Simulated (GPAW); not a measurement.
Crystal: HfS2.

```
Hf S
1.0
     3.63966    0.00000    0.00000
    -1.81983    3.15204    0.00000
     0.00000    0.00000    6.05556
Hf S
1 2
Cartesian
  0.0000 0.0000 0.0000
  0.0000 2.1014 1.4294
  1.8198 1.0507 4.6262
```

The cell is a database's computed one.

* Program: GPAW 26.7.0
* Task: relaxation of cell and atoms
* Functional: PBE
* Potentials or basis: GPAW PAW data sets (gpaw-data 1.2.1)
* Cutoff: 600 eV
* Basis: pw
* k mesh: 8 × 8 × 5
* Occupations: fermi-dirac, width 0.05 eV
* Spin: no spin polarisation

At the start: pressure 2.0 GPa; volume 23.16 Å³/atom.

Where does the relaxation end?

Over 12 steps the energy falls by 8.6 meV/atom and the volume is 26.03 Å³/atom (+12.4 %); space group P-3m1 (No. 164, to 0.05 Å).

The path:
| step | energy change (eV) | largest force (eV/Å) | pressure (GPa) | volume (Å³) |
| --- | --- | --- | --- | --- |
| 1 | 0.0000 | 0.2439 | 2.01 | 69.47 |
| 2 | -0.0046 | 0.1466 | 1.40 | 69.76 |
| 3 | -0.0089 | 0.0514 | 0.18 | 70.40 |
| 4 | -0.0091 | 0.0587 | 0.13 | 70.46 |
| 5 | -0.0128 | 0.1311 | -0.45 | 71.59 |
| 6 | -0.0167 | 0.1460 | -0.70 | 72.94 |
| 7 | -0.0224 | 0.0847 | -0.57 | 75.20 |
| 8 | -0.0248 | 0.0054 | -0.19 | 76.89 |
| 9 | -0.0251 | 0.0263 | -0.09 | 77.33 |
| 10 | -0.0253 | 0.0320 | -0.03 | 77.60 |
| 11 | -0.0256 | 0.0272 | 0.03 | 78.05 |
| 12 | -0.0258 | 0.0107 | 0.02 | 78.10 |

Final structure:
```
CELL_PARAMETERS angstrom
3.65361 0.00000 0.00000
-1.82681 3.16412 0.00000
0.00000 0.00000 6.75603
ATOMIC_POSITIONS crystal
Hf 0.00000 0.00000 0.00000
S 0.33333 0.66667 0.21410
S 0.66667 0.33333 0.78590
```

Caveat: the real-space grid changes only in steps as the cell moves; this functional lacks dispersion, which binds the layers, so the pressure and a relaxed spacing across them are unreliable.

Cost: the PBE cell relaxation behind this (3 atoms in its input) took 7 min (wall time) on one thread of Arm Neoverse V2. The host was shared with other jobs, which can slow a run.
